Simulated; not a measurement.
# YTe: one input, then a changed one

Structure from Materials Project entry mp-1708 (possibly hypothetical), not relaxed further. The listed cell was then made from it by scaling, straining or moving an atom.

First run: DFT, PBEsol, PAW with the program's default frozen-core files, scalar-relativistic.

Command: `dft run input.yaml --threads 1 --pin off --max-ram 2048MiB --backend cpu --events-out ev --progress --plain --runs-dir out` The run took about 9 s on 1 thread of a shared machine.

```yaml
crystal:
  lattice:
    - [0.0, 3.08033751, 3.08033751]
    - [3.08033751, 0.0, 3.08033751]
    - [3.08033751, 3.08033751, 0.0]
  atoms:
    - { symbol: "Y", position: [0.0, 0.0, 0.0] }
    - { symbol: Te, position: [0.51298559, 0.51298559, 0.48701441] }
kpoints:
  mp_grid: { grid: [9, 9, 9] }
scf:
  occupations: { method: fermi_dirac, width: 0.08 }
hamiltonian:
  xc: pbesol
  pseudopotentials: { kind: paw }
output:
  forces: true
  stress: true
  eigenvalues: true
  efg: { contact_densities: true }
```

Result: converged; pressure -2.32 GPa; largest force 0.417 eV/Å; 8 SCF iterations.

Spin polarisation is left out, and whether a magnetic state lies lower isn't shown here.

Spin–orbit coupling is left out, though it moves levels of the heavy atoms by tenths of an eV or more.

The input is then changed:

```diff
@@ -11,6 +11,7 @@
 scf:
   occupations: { method: fermi_dirac, width: 0.08 }
+  initial_density: { chi_scale: 0.0 }
 hamiltonian:
-  xc: pbesol
+  xc: rpbe
   pseudopotentials: { kind: paw }
 output:
```

What does the second run give?

It converged; pressure 2.10 GPa; largest force 0.437 eV/Å; 8 SCF iterations.
